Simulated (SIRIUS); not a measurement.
**EuO under changes of volume**

One of the cells (16.673 Å³/atom); the others are scaled copies at fixed shape and fractional positions:

```
Eu O
1.0
     0.00000    2.55469    2.55469
     2.55469    0.00000    2.55469
     2.55469    2.55469    0.00000
Eu O
1 1
Direct
  0.00000 0.00000 0.00000
  0.50000 0.50000 0.50000
```

- Program: SIRIUS 7.12.0
- Functional: LDA
- Potentials or basis: all-electron FP-LAPW
- Cutoff: 276 eV
- Basis: apw+lo standard
- k mesh: 9 × 9 × 9
- Occupations: fermi-dirac, width 0.05 eV
- Spin: collinear spin, ferromagnetic start
- Starting moments: [7.0, 0.0] μB

```tsv
volume (Å³/atom)	energy over the lowest point (meV/atom)	moment (μB per cell)
15.992	0.00	6.94
16.333	20.12	6.95
16.673	43.65	6.96
17.013	69.87	6.97
17.354	?	?
```

Task: What does the run at 17.354 Å³/atom give?

Result: Energy over the lowest point 98.84 meV/atom; moment 6.98 μB per cell.

Worked out: A Birch-Murnaghan fit of order 2 (a polynomial in V^(-2/3)) to the other rows has no minimum within the range. It gives 98.87 meV/atom at 17.354 Å³/atom, against the run's 98.84. A straight line through the other rows of the moment, of slope 0.0294 μB per Å³/atom, extrapolates to 6.98 μB, against the run's 6.98.

Energies are extrapolated to zero smearing.

Caveats: a cell with one magnetic atom can't hold antiferromagnetic order, which such compounds often take; without U or exact exchange the f levels are misplaced, which can close gaps and shift moments and volumes.

Time and hardware: 5 timed runs behind this (LDA equation of state; inputs of 2 atoms) took 3.2 to 4 min of wall time each (median 3.6 min), on 2 threads of Arm Neoverse V2. The hosts were shared with other jobs, which can slow a run.
